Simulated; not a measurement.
## Solid HgBr2: from lattice energy to sublimation

The calculation used an electronic-structure code, DFT PBE+D3(BJ), scalar-relativistic, plane waves, PAW.

Cutoff 420 eV; k points 6×6×2 on the computed 6-atom cell (Γ-centred); Gaussian smearing, width 0.02 eV; no spin polarisation.

```
CELL_PARAMETERS angstrom
2.24808 -3.45995 0.00000
2.24808 3.45995 0.00000
0.00000 0.00000 12.47444
ATOMIC_POSITIONS crystal
Hg 0.83828 0.16172 0.49587
Hg 0.16172 0.83828 0.99587
Br 0.11042 0.88958 0.36340
Br 0.88958 0.11042 0.86340
Br 0.43356 0.56644 0.12873
Br 0.56644 0.43356 0.62873
```

The relaxed cell holds 2 HgBr2 at 97.0 Å³ each. Per molecule the crystal lies 0.9633 eV below the molecule frozen in its crystal shape, and that shape lies 0.0990 eV above the relaxed free molecule.

Put the lattice energy together, estimate the enthalpy of sublimation and the cohesive energy density, and say what binds the crystal.

E_latt = −0.9633 + 0.0990 = -0.8643 eV = -83.4 kJ/mol: the molecule pays 10.3 % of its binding as strain. For rigid molecules with classical lattice modes the gas has 5/2 RT of translation and rotation plus RT of pV, the crystal 5 RT in its lattice modes, so ΔH_sub ≈ −E_latt − (3/2)RT = 83.4 − 3.7 = 79.7 kJ/mol at 298 K (a solid that melts lower is measured colder, with a smaller RT term). The cohesive energy density is −E_latt per molar volume, 83.4 kJ/mol / 58.4 cm³/mol = 1427 MPa, and its root, 38 MPa^½, is the solid's counterpart of a solubility parameter (the liquid's is smaller). The D3 term adds -0.674 eV between molecules, 70 % of the binding at this geometry. The share depends on the functional that the correction is paired with. The Kohn–Sham gap is 3.63 eV in the free molecule, 3.06 eV in the molecule frozen in its crystal shape and 2.18 eV on the crystal's mesh. The change of shape alone narrows it by 0.57 eV. From the frozen molecule to the crystal it shows a narrowing, by band width and the neighbours' field; the polarisation that lowers true ionisation gaps in solids isn't in these levels.

Quantum lattice modes, thermal expansion and changes of the internal vibrations are left out, each worth up to a few kJ/mol.

Spin-orbit coupling is left out.

Cost: 3 runs of about 2.1 core-minutes in all, on Arm Neoverse N1 (shared hosts).